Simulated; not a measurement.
# YTl under strain

Method: DFT r2SCAN, scalar-relativistic, plane waves, PAW. Settings: 500 eV cutoff, 14×14×14 k-mesh, Gaussian smearing of 0.10 eV, no spin polarisation.

The relaxed crystal:

```yaml
crystal:
  lattice:
    - [3.78193, 0.00000, 0.00000]
    - [0.00000, 3.78193, 0.00000]
    - [0.00000, 0.00000, 3.78193]
  atoms:
    - { symbol: Y, position: [0.50000, 0.50000, 0.50000] }
    - { symbol: Tl, position: [0.00000, 0.00000, 0.00000] }
```

Deformation: c alone is stretched, the rest of the cell is held and the atoms relax, all within the symmetry that the strain leaves. Energies are extrapolated to zero smearing.

Spin–orbit coupling is left out, which can shift energies with elements as heavy as these.

| strain (%) | ΔE (meV/atom) | a (Å) | b (Å) | c (Å) |
| --- | --- | --- | --- | --- |
| -6.0 | 23.7 | 3.782 | 3.782 | 3.555 |
| -4.0 | 9.5 | 3.782 | 3.782 | 3.631 |
| -2.0 | 2.1 | 3.782 | 3.782 | 3.706 |
| +0.0 | 0.0 | 3.782 | 3.782 | 3.782 |
| +2.0 | 2.4 | 3.782 | 3.782 | 3.858 |
| +4.0 | 8.8 | 3.782 | 3.782 | 3.933 |
| +6.0 | 18.9 | 3.782 | 3.782 | 4.009 |

What stiffness (1/V) d²E/dε² at zero strain does a cubic fit over all points give?

A cubic fit gives (1/V) d²E/dε² = 70 GPa at zero strain (the elastic constant along c at held a and b).

Run times: 7 of the runs behind this (r2SCAN single point; inputs of 2 atoms) took 5.3 to 27 s of wall time each (median 23 s), on one thread of AMD EPYC 9R45 (Zen 5) or Intel Xeon at 2.7 GHz. Launch command: `dft run input.yaml --threads 1 --pin off --max-ram 2560MiB --backend cpu --events-out ev --progress --plain --runs-dir out`. The hosts were shared, and the program was a development build.
